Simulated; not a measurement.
A run of the program is set up as follows.

File input.yaml:

```yaml
crystal:
  lattice:
    - [0.0, 3.3052, 3.3052]
    - [3.3052, 0.0, 3.3052]
    - [3.3052, 3.3052, 0.0]
  atoms:
    - { symbol: Sn, position: [0.5, 0.5, 0.5] }
    - { symbol: Ti, position: [0.0, 0.0, 0.0] }
    - { symbol: Ti, position: [0.25, 0.25, 0.25] }
    - { symbol: Ti, position: [0.75, 0.75, 0.75] }
kpoints:
  mp_grid: { grid: [7, 7, 7] }
  band_path:
    path:
      - [0.0, 0.0, 0.0]
      - [0.5, 0.0, 0.5]
      - [0.5, 0.25, 0.75]
      - [0.375, 0.375, 0.75]
      - [0.0, 0.0, 0.0]
      - [0.5, 0.5, 0.5]
      - [0.625, 0.25, 0.625]
      - [0.5, 0.25, 0.75]
    npoints: 12
scf:
  occupations: { method: fermi_dirac, width: 0.05 }
hamiltonian:
  xc: lda
  pseudopotentials: { kind: all_electron, lapw: { basis_error: 0.002 } }
output:
  forces: true
  stress: true
  eigenvalues: true
```

Potentials or basis: all-electron LAPW, scalar-relativistic.

Launch:

```sh
$ dft run input.yaml --threads 2 --pin off --max-ram 8192MiB --backend cpu --events-out ev --progress --plain --runs-dir out
```

(1) Estimate the band gap along the path.

(2) Predict the pressure.

## Answers

(1) none (metal or under the smearing width).

(2) -9.0 GPa.

Caveat: spin-orbit coupling is left out, which moves the levels of the heavy elements.

Cost: the LDA band structure behind this (4 atoms in its input) took 13 s on 2 threads of Arm Neoverse V2, with a peak memory of 0.34 GiB. The host was shared, so the time is rough. The program was a development build.
